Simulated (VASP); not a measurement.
The system is Cu2O (Cuprite).

```xyz
6
Lattice="4.4632 0.0000 0.0000 0.0000 4.4632 0.0000 0.0000 0.0000 4.4632" Properties=species:S:1:pos:R:3 pbc="T T T"
Cu    3.3474    1.1158    3.3474
Cu    3.3474    3.3474    1.1158
Cu    1.1158    3.3474    3.3474
Cu    1.1158    1.1158    1.1158
O     2.2316    2.2316    2.2316
O     0.0000    0.0000    0.0000
```

The cell isn't the ideal one: volume scaled by 1.15.

```yaml
Program: VASP 6.6.1
Task: relaxation of cell and atoms
Functional: PW91
Potentials_or_basis: VASP PAW PBE potentials, release 64 (Cu, O)
Cutoff: 600 eV
k_mesh: 6 × 6 × 6
Occupations: fermi-dirac, width 0.05 eV
Spin: no spin polarisation
```

At the start: pressure -9.5 GPa; volume 14.82 Å³/atom.

How do energy, volume and symmetry change on relaxing?

Over 6 steps the energy falls by 50.7 meV/atom and the volume is 13.30 Å³/atom (-10.3 %); space group Pn-3m (No. 224, to 0.05 Å).

Step by step:
```
step  energy change (eV)  largest force (eV/Å)  pressure (GPa)  volume (Å³)
   1              0.0000                0.0000           -9.48        88.91
   2             -0.2925                0.0000            2.28        78.09
   3             -0.3040                0.0000            0.13        79.63
   4             -0.3039                0.0000           -0.21        79.81
   5             -0.3039                0.0000           -0.22        79.80
   6             -0.3039                0.0000           -0.09        79.79
```

Final structure:
```cif
data_structure
_symmetry_space_group_name_H-M 'P 1'
_symmetry_Int_Tables_number 1
_cell_length_a 4.3051
_cell_length_b 4.3051
_cell_length_c 4.3051
_cell_angle_alpha 90.000
_cell_angle_beta 90.000
_cell_angle_gamma 90.000
_cell_volume 79.79
loop_
_atom_site_label
_atom_site_type_symbol
_atom_site_fract_x
_atom_site_fract_y
_atom_site_fract_z
_atom_site_occupancy
Cu1 Cu 0.75000 0.25000 0.75000 1
Cu2 Cu 0.75000 0.75000 0.25000 1
Cu3 Cu 0.25000 0.75000 0.75000 1
Cu4 Cu 0.25000 0.25000 0.25000 1
O1 O 0.50000 0.50000 0.50000 1
O2 O 0.00000 0.00000 0.00000 1
```

Caveat: the PAW data sets were made with another functional, which shifts forces and pressure a little.

The PW91 cell relaxation behind this (6 atoms in its input) needed 3.2 min (wall time) on one MPI rank of AMD EPYC 9R45 (Zen 5). The command was `mpirun -np 1 vasp_std > vasp.out`. The host was shared with other jobs, which can slow a run.
